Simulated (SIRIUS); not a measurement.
CsAu:

```
Au Cs
1.0
     4.25800    0.00000    0.00000
     0.00000    4.25800    0.00000
     0.00000    0.00000    4.25800
Au Cs
1 1
Direct
  0.00000 0.00000 0.00000
  0.50000 0.50000 0.50000
```

```yaml
Program: SIRIUS 7.10.0
Task: single point
Functional: PBE
Potentials_or_basis: PseudoDojo 0.4.1 PBE standard (scalar relativistic)
Cutoff: 1054 eV
Density_cutoff: 4214 eV
k_mesh: 6 × 6 × 6
Occupations: fermi-dirac, width 0.05 eV
Spin: no spin polarisation
```

On this cell: pressure 0.9 GPa; largest force zero by symmetry; band gap on the k mesh 0.98 eV.

The same run follows on a disturbed copy (atoms moved at random, drawn with an rms of 0.05 Å):

```xyz
2
Lattice="4.2580 0.0000 0.0000 0.0000 4.2580 0.0000 0.0000 0.0000 4.2580" Properties=species:S:1:pos:R:3 pbc="T T T"
Au   -0.0401   -0.0212    0.0146
Cs    2.1362    2.1537    2.0852
```

Problem. What changes?

Solution. The energy moves by +1.4 meV/atom; pressure 1.0 GPa; largest force 0.082 eV/Å; band gap on the k mesh 1.00 eV.

Forces in eV/Å, atoms in the order of the input:
```
Au   0.044  0.043 -0.054
Cs  -0.044 -0.043  0.054
```

Caveats: spin-orbit coupling is left out, which moves the levels of the heavy elements.

A k mesh can miss the band edges.

Time and hardware: of two timed runs behind this (PBE single point; inputs of 2 atoms), the shorter took 98 s of wall time and the longer 6.6 min, on one thread of Arm Neoverse V1. The hosts were shared, so the times are rough.
